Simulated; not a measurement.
# Mg (P6_3/mmc): notebook

One crystal, Mg, is run at these levels: LDA; tasks: single point, equation of state.

All numbers are computed with an electronic-structure code; they aren't measurements. Logs are shortened: lines on timing, memory, paths and dates and some standing lists are left out, and cuts for length are marked.

**1. The structure**

Symmetry: P6_3/mmc, No. 194, hexagonal system. The conventional cell has a = 3.209 Å, b = 3.209 Å, c = 5.210 Å, α = 90.00°, β = 90.00°, γ = 120.00°. Around Mg (site symmetry -6m2) lie 12 Mg at 3.20 to 3.21 Å.

**2. Single point, LDA, 21.84 Å³/atom (volume scaled by 0.94)**

File input.yaml:

```yaml
crystal:
  lattice:
    - [3.1437856987, 0.0, 0.0]
    - [-1.5718928494, 2.7225982792, 0.0]
    - [0.0, 0.0, 5.1039375022]
  atoms:
    - { symbol: Mg, position: [0.6666666667, 0.3333333333, 0.75] }
    - { symbol: Mg, position: [0.3333333333, 0.6666666667, 0.25] }
kpoints:
  mp_grid: { grid: [10, 10, 5] }
scf:
  occupations: { method: fermi_dirac, width: 0.05 }
hamiltonian:
  xc: lda
  pseudopotentials: { kind: all_electron, lapw: { basis_error: 0.001 } }
output:
  forces: true
  stress: true
  eigenvalues: true
```

Potentials or basis: all-electron LAPW, scalar-relativistic.

On the command line:

```console
dft run input.yaml --threads 1 --pin off --max-ram 3072MiB --backend cpu --events-out ev --progress --plain --runs-dir out
```

Log:

```text
Warning: RAYON_NUM_THREADS=1 ignored (pool sized by the plan → 1); use --threads N
LAPW: plane waves up to 5.411 Å⁻¹, error target 1.0e-3 eV per atom; small_component_spin mean_spin; Mg in spheres of 1.566 Å, 10 of its electrons in bands, Dirac shells [] (how accurate: hamiltonian.pseudopotentials.lapw.basis_error, Limitations)
Engine: dft, aarch64-unknown-linux-gnu
Pseudopotentials: kind: all_electron
Pseudopotential: Mg, LAPW, valence charge 10, lapw/all_electron/scalar/gaussian/Mg, Koelling and Harmon's equation, gaussian nucleus
Functional definition: SPW92
  exchange = slater_x
  correlation = pw_c
Crystal: 2 atoms, lattice volume = 43.686 Å³
Basis set: ecut = 111.56917653095408 eV, 111 PW (Γ), exchange–correlation at level 2
Bands: 14, of which v1, the nominal top of the filled ones, is band 10 counted from 1 (9 counted from 0)
Symmetry: 24 space group operations
Space group: P63/mmc (ITA 194), of the structure as read, at distance tolerance 3.5e-5 Å
k-points: 42 of 500
Non-local potential: Mg, projectors of the file, none
Initial density: superposition of atomic densities (chi_scale 0.1, normalization cell)
Initial wavefunctions: plane waves of lowest kinetic energy (no species holds an atomic orbital)
Functional: x = slater, c = lda
iter 1 solved again at ethr=9.65e-5 eV; its pass at ethr=1.00e-1 eV (dr2=1.93e-2 eV) is discarded
SCF iter   1: F=—  HF=-10858.499975 eV  |F-HF|=—  |Δ(HF+E_count)|=         —  Δρ=7.46e-3  dr2=1.94e-2  ethr=9.65e-5  ⟨swp⟩=3.2  Hψ=4443  notcnv=0
preconditioner: auto → none  [metal: Δε(μ)=0.071 eV  Ē_g=7.101 eV  σ=0.050 eV  W_gap=0.34  n_scr=8 (ndim 8)  ℏωp=11.2 eV  f_vac=0.000  D(μ)=1.47/eV (n_scr^D=10)  sad-step TF]
SCF iter   2: F=—  HF=-10858.482936 eV  |F-HF|=—  |Δ(HF+E_count)|=   1.70e-2  Δρ=4.81e-3  dr2=9.08e-3  ethr=9.65e-5  ⟨swp⟩=2.0  Hψ=1657  notcnv=0
iter 3 solved again at ethr=1.15e-6 eV; its pass at ethr=4.54e-5 eV (dr2=2.30e-4 eV) is discarded
SCF iter   3: F=—  HF=-10858.479006 eV  |F-HF|=—  |Δ(HF+E_count)|=   3.93e-3  Δρ=6.87e-4  dr2=2.29e-4  ethr=1.15e-6  ⟨swp⟩=2.0  Hψ=2853  notcnv=0
SCF iter   4: F=—  HF=-10858.478959 eV  |F-HF|=—  |Δ(HF+E_count)|=   4.69e-5  Δρ=1.59e-4  dr2=1.29e-5  ethr=1.15e-6  ⟨swp⟩=2.0  Hψ=1663  notcnv=0
SCF iter   5: F=—  HF=-10858.478957 eV  |F-HF|=—  |Δ(HF+E_count)|=   2.01e-6  Δρ=3.11e-5  dr2=4.78e-7  ethr=6.43e-8  ⟨swp⟩=2.0  Hψ=1663  notcnv=0
SCF iter   6: F=-10858.478957 eV  HF=-10858.478957 eV  |F-HF|=1.04e-9  |Δ(HF+E_count)|=   6.81e-8  Δρ=2.96e-6  dr2=4.17e-9  ethr=2.39e-9  ⟨swp⟩=2.2  Hψ=1672  notcnv=0
SCF 1 converged in 6 iterations: F = -10858.478957 eV  dr2 = 4.17e-9
SCF converged after 6 iterations
Free energy (F): -10858.478957 eV
Harris-Foulkes:  -10858.478957 eV  (|F-HF|=1.04e-9)
Internal energy: -10858.467375 eV  (E = F + TS)
E sigma→0 (E₀):  -10858.473166 eV
Entropy (-TS):   -0.011582 eV (-5.791 meV/atom)
Fermi energy:    5.636403 eV
--- Per-component energies (eV) ---
  E_band       = -712.254316
  E_kinetic    = 10860.225568
  E_xc         = -849.267427
  E_electrostatic = -20869.425517  (all electrons and nuclei)
  E_smearing   = -0.011582  (= −TS)
  E_closure    = 0.000000  (closes the sum)
  E_atoms      = -10854.956926  (free atoms, spherical and without spin; not in F)
  Σ components = -10858.478957   (vs F -10858.478957, Δ=0.00e0)
  Basis errors (estimates in eV, not in F): energy 2.5e-4 per atom: plane waves 2.5e-4 (1.3e-4 summed), levels above the bands 8.9e-48, relativity 2.4e-10, radial functions 3.7e-6, core shells 1.2e-14; eigenvalues (radial functions only) 6.6e-6; not estimated: angular momenta, meshes, grids; target (lapw.basis_error) 1.0e-3; muffin-tin radii Mg 1.566 Å
--- Forces (eV/Å), atoms counted from 1 ---
  atom   1  Mg     0.00000000    -0.00000000     0.00000000
  atom   2  Mg    -0.00000000     0.00000000     0.00000000
  max |Σ_I F_I| component: 1.73e-18 eV/Å
--- Stress (GPa, compression-positive) ---
       -0.711908      -0.000000       0.000000
       -0.000000      -0.711908       0.000000
        0.000000       0.000000       0.491925
  P = ⅓ Tr σ = -0.3106 GPa (-3.106 kbar)
--- Band table (eV; the first three rows and the last of 42) ---
  k-point 0: bands = ["-69.6545", "-69.6504", "-37.0927", "-37.0595", "-37.0595", "-37.0535", "-37.0535", "-37.0523", "-1.5264", "3.8872", "4.3316", "16.7936", "16.7936", "16.9375"]
  k-point 1: bands = ["-69.6541", "-69.6508", "-37.0889", "-37.0589", "-37.0589", "-37.0563", "-37.0541", "-37.0541", "-1.2943", "2.1080", "6.5063", "15.6506", "16.9697", "16.9697"]
  k-point 2: bands = ["-69.6531", "-69.6518", "-37.0789", "-37.0664", "-37.0574", "-37.0574", "-37.0556", "-37.0556", "-0.6023", "0.5380", "9.2607", "12.3578", "17.4099", "17.4099"]
  k-point 41: bands = ["-69.6497", "-69.6495", "-37.0855", "-37.0852", "-37.0773", "-37.0741", "-37.0617", "-37.0605", "4.6411", "5.5571", "6.4474", "6.7825", "7.8476", "8.0324"]
```

Wall time 2.4 s (1 thread of Arm Neoverse V2, shared host); peak memory 0.21 GiB.

Results:

| Property | Result |
| --- | --- |
| Free energy | -10858.4790 eV |
| Pressure | -0.3 GPa |
| Band gap on the k mesh | none (metal or under the smearing width) |

**3. Single point, LDA, 22.31 Å³/atom (volume scaled by 0.96)**

input.yaml: that of step 2 with these lines changed.

```diff
@@ -2,5 +2,5 @@
   lattice:
-    - [3.1437856987, 0.0, 0.0]
-    - [-1.5718928494, 2.7225982792, 0.0]
-    - [0.0, 0.0, 5.1039375022]
+    - [3.1659257641, 0.0, 0.0]
+    - [-1.582962882, 2.7417721382, 0.0]
+    - [0.0, 0.0, 5.1398819084]
   atoms:
```

Potentials or basis: all-electron LAPW, scalar-relativistic.

On the command line:

```console
dft run input.yaml --threads 1 --pin off --max-ram 3072MiB --backend cpu --events-out ev --progress --plain --runs-dir out
```

It took 2.4 s on 1 thread of Arm Neoverse V2, shared host; peak memory 0.21 GiB.

Results (log left out):

```yaml
Free_energy: -10858.4749 eV
Pressure: -1.1 GPa
Band_gap_on_the_k_mesh: none (metal or under the smearing width)
```

**4. Single point, LDA, 22.77 Å³/atom (volume scaled by 0.98)**

input.yaml: that of step 3 with these lines changed.

```diff
@@ -2,5 +2,5 @@
   lattice:
-    - [3.1659257641, 0.0, 0.0]
-    - [-1.582962882, 2.7417721382, 0.0]
-    - [0.0, 0.0, 5.1398819084]
+    - [3.1877604248, 0.0, 0.0]
+    - [-1.5938802124, 2.7606815091, 0.0]
+    - [0.0, 0.0, 5.17533049]
   atoms:
```

On the command line:

```console
dft run input.yaml --threads 1 --pin off --max-ram 3072MiB --backend cpu --events-out ev --progress --plain --runs-dir out
```

Run time: 2.5 s. Hardware: 1 thread of Arm Neoverse V2, shared host; peak memory 0.21 GiB.

It converged, with:

| Property | Result |
| --- | --- |
| Free energy | -10858.4666 eV |
| Pressure | -1.8 GPa |
| Band gap on the k mesh | none (metal or under the smearing width) |

**5. Single point, LDA, 23.24 Å³/atom**

input.yaml: that of step 4 with these lines changed.

```diff
@@ -2,5 +2,5 @@
   lattice:
-    - [3.1877604248, 0.0, 0.0]
-    - [-1.5938802124, 2.7606815091, 0.0]
-    - [0.0, 0.0, 5.17533049]
+    - [3.2093, 0.0, 0.0]
+    - [-1.60465, 2.7793353284, 0.0]
+    - [0.0, 0.0, 5.2103]
   atoms:
```

On the command line:

```console
dft run input.yaml --threads 1 --pin off --max-ram 3072MiB --backend cpu --events-out ev --progress --plain --runs-dir out
```

It took 2.5 s on 1 thread of Arm Neoverse V2, shared host; peak memory 0.2 GiB.

It converged, with:

* Free energy: -10858.4546 eV
* Pressure: -2.4 GPa
* Band gap on the k mesh: none (metal or under the smearing width)

**6. Single point, LDA, 23.70 Å³/atom (volume scaled by 1.02)**

input.yaml: that of step 5 with these lines changed.

```diff
@@ -2,5 +2,5 @@
   lattice:
-    - [3.2093, 0.0, 0.0]
-    - [-1.60465, 2.7793353284, 0.0]
-    - [0.0, 0.0, 5.2103]
+    - [3.2305542618, 0.0, 0.0]
+    - [-1.6152771309, 2.7977420591, 0.0]
+    - [0.0, 0.0, 5.2448063036]
   atoms:
```

Potentials or basis: all-electron LAPW, scalar-relativistic.

On the command line:

```console
dft run input.yaml --threads 1 --pin off --max-ram 3072MiB --backend cpu --events-out ev --progress --plain --runs-dir out
```

It took 2.4 s on 1 thread of Arm Neoverse V2, shared host; peak memory 0.2 GiB.

Results (log left out):

```
Free energy            : -10858.4392 eV
Pressure               : -2.9 GPa
Band gap on the k mesh : none (metal or under the smearing width)
```

**7. Single point, LDA, 24.17 Å³/atom (volume scaled by 1.04)**

input.yaml: that of step 6 with these lines changed.

```diff
@@ -2,5 +2,5 @@
   lattice:
-    - [3.2305542618, 0.0, 0.0]
-    - [-1.6152771309, 2.7977420591, 0.0]
-    - [0.0, 0.0, 5.2448063036]
+    - [3.2515324747, 0.0, 0.0]
+    - [-1.6257662373, 2.8159097243, 0.0]
+    - [0.0, 0.0, 5.2788644417]
   atoms:
```

On the command line:

```console
dft run input.yaml --threads 1 --pin off --max-ram 3072MiB --backend cpu --events-out ev --progress --plain --runs-dir out
```

It took 2.5 s on 1 thread of Arm Neoverse V2, shared host; peak memory 0.2 GiB.

The run converged. Its results:

```
Free energy            : -10858.4208 eV
Pressure               : -3.4 GPa
Band gap on the k mesh : none (metal or under the smearing width)
```

**8. Single point, LDA, 24.63 Å³/atom (volume scaled by 1.06)**

input.yaml: that of step 7 with these lines changed.

```diff
@@ -2,5 +2,5 @@
   lattice:
-    - [3.2515324747, 0.0, 0.0]
-    - [-1.6257662373, 2.8159097243, 0.0]
-    - [0.0, 0.0, 5.2788644417]
+    - [3.272243431, 0.0, 0.0]
+    - [-1.6361217155, 2.8338459386, 0.0]
+    - [0.0, 0.0, 5.3124886887]
   atoms:
```

On the command line:

```console
dft run input.yaml --threads 1 --pin off --max-ram 3072MiB --backend cpu --events-out ev --progress --plain --runs-dir out
```

It took 2.4 s on 1 thread of Arm Neoverse V2, shared host; peak memory 0.2 GiB.

Results (log left out):

* Free energy: -10858.3997 eV
* Pressure: -3.8 GPa
* Band gap on the k mesh: none (metal or under the smearing width)

**9. Equation of state, LDA**

Potentials or basis: all-electron LAPW, scalar-relativistic.

This step only gathers the single runs of the series.

Results:

```
Equilibrium volume                        : 21.66 Å³/atom (rough: see the caveat)
Bulk modulus at fixed shape and positions : 39 GPa (rough)
```

Energy against volume, from the lowest point:
| volume (Å³/atom) | energy (meV/atom) |
| --- | --- |
| 21.843 | 0.00 |
| 22.308 | 2.04 |
| 22.772 | 6.17 |
| 23.237 | 12.17 |
| 23.702 | 19.86 |
| 24.167 | 29.06 |
| 24.631 | 39.61 |

Caveat: the minimum lies near or beyond the end of the volumes run; the cell was scaled at fixed shape and fractional positions, which overstates the stiffness of a crystal with free parameters, most of all of layers and chains.
